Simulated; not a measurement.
Relax this structure to zero stress and force, keeping its symmetry:

Space group Fd-3m:1 (No. 227). a = 7.160 Å, b = 7.160 Å, c = 7.160 Å, α = 90.00°, β = 90.00°, γ = 90.00°
| atom | site | symmetry | x | y | z |
| --- | --- | --- | --- | --- | --- |
| Ta | 8a | -43m | 0.5000 | 0.0000 | 0.5000 |
| V | 16d | .-3m | 0.1250 | 0.6250 | 0.1250 |

The calculation used DFT PBE, scalar-relativistic, plane waves, PAW.

Cutoff 420 eV; k points 8×8×8 on the computed 6-atom cell (Γ-centred); Gaussian smearing, width 0.10 eV; collinear spin from starting moments 0 0 0.11 0.11 0.11 0.11 μB.

Q: What does it relax to?

A: The volume drops by 0.17 Å³/atom to 15.12 Å³/atom, and the energy falls by 1.2 meV/atom. The cell ends with a moment of 0.00 μB (only this magnetic start was tried). Final structure:
```yaml
crystal:
  lattice:
    - [0.00000, 3.56666, 3.56666]
    - [3.56666, 0.00000, 3.56666]
    - [3.56666, 3.56666, 0.00000]
  atoms:
    - { symbol: Ta, position: [0.50000, 0.50000, 0.50000] }
    - { symbol: Ta, position: [0.75000, 0.75000, 0.75000] }
    - { symbol: V, position: [0.12500, 0.12500, 0.12500] }
    - { symbol: V, position: [0.62500, 0.12500, 0.12500] }
    - { symbol: V, position: [0.12500, 0.12500, 0.62500] }
    - { symbol: V, position: [0.12500, 0.62500, 0.12500] }
```

Course of the relaxation (steps run on the plane waves of an earlier cell, and the basis is chosen afresh near the end, so energy and pressure can step there; trial steps that raised the energy were taken back; energies are free energies):

```
step E − E_final (meV/atom) P (GPa) V (Å³/atom)
   1                     1.2    -2.16        15.29
   2                     0.5     1.61        15.00
   3                    -0.1    -0.03        15.12
   4                     0.0    -0.03        15.12
```

Spin-orbit coupling is left out, which matters for the bands of heavy elements.

Time and hardware: the PBE cell relaxation behind this (6 atoms in its input) needed 82 s (wall time) on one thread (processor not recorded). The program was a development build.
